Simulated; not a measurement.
**Bands of Li3Hg**

```
Li Hg
1.0
     0.00000    3.28050    3.28050
     3.28050    0.00000    3.28050
     3.28050    3.28050    0.00000
Li Hg
3 1
Direct
  0.25000 0.25000 0.25000
  0.75000 0.75000 0.75000
  0.50000 0.50000 0.50000
  0.00000 0.00000 0.00000
```

Atom numbers follow the list: Li1, Li2, Li3, Hg4.

The cell is COD entry 1539517, as deposited and not checked against the literature; nothing was relaxed. It is an old determination, and later ones may differ.

No spin–orbit coupling, which matters for the heavy atoms here.

These are results of DFT, PBE, all-electron LAPW, scalar-relativistic, not measurements.

The runs use a Γ-centred 10×10×10 k mesh, Fermi–Dirac smearing of 0.08 eV, basis error target 0.5 meV/atom, no spin polarisation.

Points in fractions of the reciprocal vectors of this cell: Γ (0, 0, 0), X (0.5, 0, 0.5), U (0.625, 0.25, 0.625), K (0.375, 0.375, 0.75), L (0.5, 0.5, 0.5), W (0.5, 0.25, 0.75). The path joins them by straight lines in the order Γ–X–U–K–Γ–L–W–X; legs that retrace an earlier one aren't tabulated. Energies are in eV from the Fermi level.

Metal or insulator at this level of theory?

No gap opens: metallic or semimetallic.

Tabulate bands 19 to 24, counted from the lowest band of the run, along the path.


```json
{"k (1/Å)": "0.00", "point": "Γ", "band 19": "-7.02", "band 20": "-6.43", "band 21": "3.16", "band 22": "3.16", "band 23": "3.16", "band 24": "4.57"}
{"k (1/Å)": "0.14", "point": "", "band 19": "-7.02", "band 20": "-6.38", "band 21": "2.64", "band 22": "2.64", "band 23": "2.88", "band 24": "4.57"}
{"k (1/Å)": "0.27", "point": "", "band 19": "-7.01", "band 20": "-6.21", "band 21": "1.84", "band 22": "1.84", "band 23": "2.23", "band 24": "4.15"}
{"k (1/Å)": "0.41", "point": "", "band 19": "-7.00", "band 20": "-5.94", "band 21": "1.11", "band 22": "1.11", "band 23": "1.34", "band 24": "3.39"}
{"k (1/Å)": "0.55", "point": "", "band 19": "-6.98", "band 20": "-5.57", "band 21": "0.32", "band 22": "0.51", "band 23": "0.51", "band 24": "2.90"}
{"k (1/Å)": "0.68", "point": "", "band 19": "-6.97", "band 20": "-5.13", "band 21": "-0.65", "band 22": "0.06", "band 23": "0.06", "band 24": "2.60"}
{"k (1/Å)": "0.82", "point": "", "band 19": "-6.96", "band 20": "-4.70", "band 21": "-1.41", "band 22": "-0.22", "band 23": "-0.22", "band 24": "2.43"}
{"k (1/Å)": "0.96", "point": "X", "band 19": "-6.96", "band 20": "-4.50", "band 21": "-1.73", "band 22": "-0.31", "band 23": "-0.31", "band 24": "2.38"}
{"k (1/Å)": "1.01", "point": "", "band 19": "-6.96", "band 20": "-4.50", "band 21": "-1.72", "band 22": "-0.35", "band 23": "-0.30", "band 24": "2.42"}
{"k (1/Å)": "1.05", "point": "", "band 19": "-6.96", "band 20": "-4.51", "band 21": "-1.70", "band 22": "-0.45", "band 23": "-0.26", "band 24": "2.51"}
{"k (1/Å)": "1.10", "point": "", "band 19": "-6.97", "band 20": "-4.51", "band 21": "-1.66", "band 22": "-0.59", "band 23": "-0.21", "band 24": "2.65"}
{"k (1/Å)": "1.15", "point": "", "band 19": "-6.98", "band 20": "-4.52", "band 21": "-1.61", "band 22": "-0.76", "band 23": "-0.13", "band 24": "2.81"}
{"k (1/Å)": "1.20", "point": "", "band 19": "-6.98", "band 20": "-4.53", "band 21": "-1.54", "band 22": "-0.94", "band 23": "-0.03", "band 24": "2.97"}
{"k (1/Å)": "1.25", "point": "", "band 19": "-6.99", "band 20": "-4.55", "band 21": "-1.46", "band 22": "-1.10", "band 23": "0.09", "band 24": "3.12"}
{"k (1/Å)": "1.30", "point": "U", "band 19": "-7.00", "band 20": "-4.58", "band 21": "-1.37", "band 22": "-1.25", "band 23": "0.23", "band 24": "3.25"}
{"k (1/Å)": "1.38", "point": "", "band 19": "-7.01", "band 20": "-4.60", "band 21": "-1.42", "band 22": "-1.16", "band 23": "0.22", "band 24": "3.43"}
{"k (1/Å)": "1.46", "point": "", "band 19": "-7.01", "band 20": "-4.62", "band 21": "-1.50", "band 22": "-0.96", "band 23": "0.07", "band 24": "3.81"}
{"k (1/Å)": "1.55", "point": "", "band 19": "-7.01", "band 20": "-4.63", "band 21": "-1.54", "band 22": "-0.78", "band 23": "-0.11", "band 24": "4.22"}
{"k (1/Å)": "1.63", "point": "", "band 19": "-7.01", "band 20": "-4.63", "band 21": "-1.54", "band 22": "-0.78", "band 23": "-0.11", "band 24": "4.22"}
{"k (1/Å)": "1.72", "point": "", "band 19": "-7.01", "band 20": "-4.62", "band 21": "-1.50", "band 22": "-0.96", "band 23": "0.07", "band 24": "3.81"}
{"k (1/Å)": "1.80", "point": "", "band 19": "-7.01", "band 20": "-4.60", "band 21": "-1.42", "band 22": "-1.16", "band 23": "0.22", "band 24": "3.43"}
{"k (1/Å)": "1.88", "point": "K", "band 19": "-7.00", "band 20": "-4.58", "band 21": "-1.37", "band 22": "-1.25", "band 23": "0.23", "band 24": "3.25"}
{"k (1/Å)": "2.03", "point": "", "band 19": "-7.03", "band 20": "-4.76", "band 21": "-1.48", "band 22": "-1.00", "band 23": "0.77", "band 24": "3.57"}
{"k (1/Å)": "2.17", "point": "", "band 19": "-7.02", "band 20": "-5.10", "band 21": "-1.30", "band 22": "-0.50", "band 23": "1.46", "band 24": "3.84"}
{"k (1/Å)": "2.32", "point": "", "band 19": "-7.01", "band 20": "-5.50", "band 21": "-0.75", "band 22": "0.12", "band 23": "2.28", "band 24": "4.14"}
{"k (1/Å)": "2.46", "point": "", "band 19": "-7.01", "band 20": "-5.89", "band 21": "0.09", "band 22": "0.85", "band 23": "3.14", "band 24": "4.32"}
{"k (1/Å)": "2.61", "point": "", "band 19": "-7.02", "band 20": "-6.19", "band 21": "1.15", "band 22": "1.69", "band 23": "3.47", "band 24": "4.48"}
{"k (1/Å)": "2.75", "point": "", "band 19": "-7.02", "band 20": "-6.37", "band 21": "2.34", "band 22": "2.58", "band 23": "3.26", "band 24": "4.62"}
{"k (1/Å)": "2.90", "point": "Γ", "band 19": "-7.02", "band 20": "-6.43", "band 21": "3.16", "band 22": "3.16", "band 23": "3.16", "band 24": "4.57"}
{"k (1/Å)": "3.02", "point": "", "band 19": "-7.02", "band 20": "-6.39", "band 21": "2.44", "band 22": "3.04", "band 23": "3.04", "band 24": "4.79"}
{"k (1/Å)": "3.14", "point": "", "band 19": "-7.03", "band 20": "-6.27", "band 21": "1.32", "band 22": "2.79", "band 23": "2.79", "band 24": "4.92"}
{"k (1/Å)": "3.25", "point": "", "band 19": "-7.03", "band 20": "-6.06", "band 21": "0.24", "band 22": "2.55", "band 23": "2.55", "band 24": "4.62"}
{"k (1/Å)": "3.37", "point": "", "band 19": "-7.02", "band 20": "-5.79", "band 21": "-0.73", "band 22": "2.38", "band 23": "2.38", "band 24": "4.16"}
{"k (1/Å)": "3.49", "point": "", "band 19": "-7.00", "band 20": "-5.48", "band 21": "-1.55", "band 22": "2.26", "band 23": "2.26", "band 24": "3.79"}
{"k (1/Å)": "3.61", "point": "", "band 19": "-6.99", "band 20": "-5.19", "band 21": "-2.15", "band 22": "2.20", "band 23": "2.20", "band 24": "3.55"}
{"k (1/Å)": "3.73", "point": "L", "band 19": "-6.99", "band 20": "-5.06", "band 21": "-2.38", "band 22": "2.18", "band 23": "2.18", "band 24": "3.47"}
{"k (1/Å)": "3.82", "point": "", "band 19": "-6.99", "band 20": "-5.04", "band 21": "-2.34", "band 22": "1.81", "band 23": "1.95", "band 24": "3.68"}
{"k (1/Å)": "3.92", "point": "", "band 19": "-6.99", "band 20": "-4.99", "band 21": "-2.25", "band 22": "1.14", "band 23": "1.48", "band 24": "3.95"}
{"k (1/Å)": "4.02", "point": "", "band 19": "-6.99", "band 20": "-4.90", "band 21": "-2.09", "band 22": "0.46", "band 23": "0.96", "band 24": "4.09"}
{"k (1/Å)": "4.11", "point": "", "band 19": "-7.00", "band 20": "-4.78", "band 21": "-1.88", "band 22": "-0.16", "band 23": "0.46", "band 24": "4.19"}
{"k (1/Å)": "4.21", "point": "", "band 19": "-7.01", "band 20": "-4.66", "band 21": "-1.62", "band 22": "-0.65", "band 23": "-0.02", "band 24": "4.29"}
{"k (1/Å)": "4.31", "point": "", "band 19": "-7.01", "band 20": "-4.56", "band 21": "-1.32", "band 22": "-0.98", "band 23": "-0.46", "band 24": "4.35"}
{"k (1/Å)": "4.40", "point": "W", "band 19": "-7.00", "band 20": "-4.52", "band 21": "-1.10", "band 22": "-1.10", "band 23": "-0.73", "band 24": "4.38"}
{"k (1/Å)": "4.47", "point": "", "band 19": "-7.00", "band 20": "-4.52", "band 21": "-1.25", "band 22": "-0.94", "band 23": "-0.71", "band 24": "4.19"}
{"k (1/Å)": "4.54", "point": "", "band 19": "-7.00", "band 20": "-4.52", "band 21": "-1.38", "band 22": "-0.78", "band 23": "-0.66", "band 24": "3.79"}
{"k (1/Å)": "4.61", "point": "", "band 19": "-6.99", "band 20": "-4.51", "band 21": "-1.50", "band 22": "-0.63", "band 23": "-0.59", "band 24": "3.36"}
{"k (1/Å)": "4.68", "point": "", "band 19": "-6.98", "band 20": "-4.51", "band 21": "-1.60", "band 22": "-0.50", "band 23": "-0.50", "band 24": "2.97"}
{"k (1/Å)": "4.75", "point": "", "band 19": "-6.97", "band 20": "-4.51", "band 21": "-1.67", "band 22": "-0.41", "band 23": "-0.40", "band 24": "2.66"}
{"k (1/Å)": "4.82", "point": "", "band 19": "-6.96", "band 20": "-4.50", "band 21": "-1.71", "band 22": "-0.34", "band 23": "-0.33", "band 24": "2.45"}
{"k (1/Å)": "4.88", "point": "X", "band 19": "-6.96", "band 20": "-4.50", "band 21": "-1.73", "band 22": "-0.31", "band 23": "-0.31", "band 24": "2.38"}
```

The run behind this (4 atoms in its input) needed 28 s on one thread of Arm Neoverse V1, with a peak memory of 0.36 GiB. The command was `dft run input.yaml --threads 1 --pin off --max-ram 4096MiB --backend cpu --events-out ev --progress --plain --runs-dir out`. The host was shared, and the program was a development build.
